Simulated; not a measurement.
The calculation used DFT PBE, scalar-relativistic, plane waves, PAW. Cutoff 420 eV, Γ-centred meshes of about 0.25 Å⁻¹ or finer for metals and 0.3 Å⁻¹ for insulators (2π included), Gaussian smearing. No spin polarisation.

Relaxed structures of CaF2, with energies over the first row. Coordination counts F atoms around Ca (those within 1.25 times the shortest such distance or 1.15 times the sum of covalent radii; a plus sign parts nearer from farther groups).

| # | form | sites | V (Å³/atom) | coordination | ΔE (meV/atom) |
| --- | --- | --- | --- | --- | --- |
| 1 | rutile type, P4_2/mnm | Ca 2a; F 4f | 16.4 | Ca 6 | 0 |
| 2 | P4/nmm | Ca 2c; F 2a, 2c | 13.4 | Ca 5+4 | 68 |
| 3 | cadmium iodide type, P-3m1 | Ca 1a; F 2d | 19.1 | Ca 6 | 96 |
| 4 | R-3m | Ca 3b; F 6c | 22.0 | Ca 6 | 98 |

A further structure, relaxed alike:

```cif
data_structure
_symmetry_space_group_name_H-M 'Fm-3m'
_symmetry_Int_Tables_number 225
_cell_length_a 5.5107
_cell_length_b 5.5107
_cell_length_c 5.5107
_cell_angle_alpha 90.000
_cell_angle_beta 90.000
_cell_angle_gamma 90.000
_cell_volume 167.35
loop_
_atom_site_label
_atom_site_type_symbol
_atom_site_symmetry_multiplicity
_atom_site_Wyckoff_symbol
_atom_site_fract_x
_atom_site_fract_y
_atom_site_fract_z
_atom_site_occupancy
Ca1 Ca 4 b 0.50000 0.00000 0.00000 1
F1 F 8 c 0.25000 0.75000 0.75000 1
```

Question: Place it among the others.

Answer: It is the lowest, 36 meV/atom below row 1, with space group Fm-3m (No. 225) and 13.9 Å³/atom; it is of the fluorite type. Counting F atoms around Ca, this cell has Ca 8 and row 1 has Ca 6. Around Ca lie 8 F at 2.39 Å; F is surrounded by 4 Ca at 2.39 Å and 6 F at 2.76 Å.

No dispersion correction is applied, so the spacing and binding between layers, chains or molecules are poorly described (P-3m1, R-3m), and this can change margins and order among such cells. With atoms moved at random, row 1 and the further cell came back. Row 2, row 3 and row 4 had no clear such test and can be saddle points. The further cell has the structure into which a cell as deposited in COD relaxes. Some structure types and database cells were kept out of the candidates from the start, so a known form may be missing.

Wall times, where recorded: PBE cell relaxation (7 runs, 3 to 6 atoms), 6 to 33 s each on one thread; PBE phonon run, 35 s on 3 threads. They ran on Intel Xeon at 2.7 GHz. Launch command of the longest: `dft run input.yaml --threads 3 --pin off --max-ram 7680MiB --backend cpu --events-out ev --progress --plain --runs-dir out`. This isn't a like-for-like benchmark. The hosts were shared, so the times are rough. The program was a development build.
